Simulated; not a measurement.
**Equation of state of MnPd**

```
Mn Pd
1.0
     3.11013    0.00000    0.00000
     0.00000    3.11013    0.00000
     0.00000    0.00000    3.11013
Mn Pd
1 1
Direct
  0.00000 0.00000 0.00000
  0.50000 0.50000 0.50000
```

Structure from Materials Project entry mp-1902 (possibly hypothetical), not relaxed further.

The magnetic state is the one reached from the start moments; no search over orders was made, so it needn't be the ground state.

Methods: DFT, r2SCAN, all-electron LAPW, scalar-relativistic; DFT, r2SCAN, PAW with the program's default frozen-core files, scalar-relativistic.

For LAPW: a Γ-centred 11×11×11 k mesh, Fermi–Dirac smearing of 0.05 eV, basis error target 0.25 meV/atom, spin-polarised from start moments Mn1 4 μB. PAW takes a cutoff of 500 eV at this cell (files made with PBE, cores remade for this functional). The runs share mesh, smearing and spin set-up. Plane-wave (PAW) pressures include the program's estimate of the Pulay term.

The cell above is scaled evenly, with fractional coordinates and shape held.

```
V/V(cell)  V (Å³/atom)  P, LAPW (GPa)  P, PAW (GPa)  moment, LAPW (μB)  free energy over the lowest listed, PAW (meV/atom)
   0.9405       14.147          10.16         10.12               4.53                                                27.6
   0.9700       14.591           4.87          4.84               4.57                                                 7.1
   1.0000       15.042           0.39          0.37               4.61                                                 0.0
   1.0300       15.493          -3.34         -3.36               4.65                                                 4.4
   1.0600       15.944          -6.46         -6.47               4.68                                                18.3
```

Q: What do Birch–Murnaghan fits to the pressures give?

A: LAPW: V0 = 15.09 Å³/atom, B0 = 134 GPa, B0′ = 5.1; PAW: V0 = 15.08 Å³/atom, B0 = 134 GPa, B0′ = 5.1.

PAW's V0 lies -0.02 % from the all-electron value and its B0 -0.1 %. Symmetry fixes shape and coordinates here, so this is the relaxed modulus.

Run times: 10 timed runs behind this (inputs of 2 atoms) took 10 to 62 s of wall time each (median 35 s), on one thread (processor not recorded). Launch command: `dft run input.yaml --threads 1 --pin off --max-ram 3072MiB --backend cpu --events-out ev --progress --plain --runs-dir out`. The program was a development build.
